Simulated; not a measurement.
**Field gradients at the nuclei in KTaF6**

The cell is a Materials Project structure (computed, not necessarily an observed phase).

Space group P-4c2 (No. 116); a = 5.2320, c = 9.6523 Å.

```
site  Wyckoff  site symmetry       x       y       z
   K       2c           -4..  0.0000  0.0000  0.0000
  Ta       2b           2.22  0.5000  0.5000  0.2500
  F5       4e            ..2  0.2405  0.2405  0.2500
  F9       8j              1  0.3154  0.6823  0.1109
```

One atom of each set is listed.

Level of theory: DFT, r2SCAN, plane waves and PAW, scalar-relativistic, 500 eV cutoff, Γ-centred 4×4×2 k-points, Fermi–Dirac smearing 0.02 eV.

C_Q = eQV_zz/h, which is 24.18 MHz for Q = 1 b and V_zz = 10²¹ V/m²; η = (V_xx − V_yy)/V_zz. ν_Q = 3|C_Q|/[2I(2I − 1)].

39K: I = 3/2, Q = 60.30 mb; ¹⁸¹Ta: I = 7/2, Q = 3170 mb. Nuclear quadrupole moments: year-2017 set (Pyykkö).

**Question.** Give the quadrupolar parameters of the distinct sites.

**Answer.** 

```json
{"site": "K", "atoms": "2", "first shell": "8 F at 2.58–3.00 Å", "C_Q (MHz)": "1.05", "η": "0.00", "ν_Q (MHz)": "0.523"}
{"site": "Ta", "atoms": "2", "first shell": "6 F at 1.91–1.92 Å", "C_Q (MHz)": "-270", "η": "0.86", "ν_Q (MHz)": "19.3"}
```

An axis of threefold or higher order runs through K, so V_zz lies along it and η is zero.

F has no stable isotope with a ground-state quadrupole moment in the table, so these sites are left out.

Without spin–orbit coupling the gradients at and beside Ta can be off by some per cent, at some sites by more. With these PAW files V_zz is typically within 2 to 3 % of all-electron values, but misses above 10 % occur on Ta.

Hardware: 1 thread of Arm Neoverse V2 (aarch64; 8 cores open to the job, memory cap 2.5 GiB, no GPU), a shared host with a load of 0.5 a core. Wall time 46 s, CPU time 47 s, peak memory 0.96 GiB.
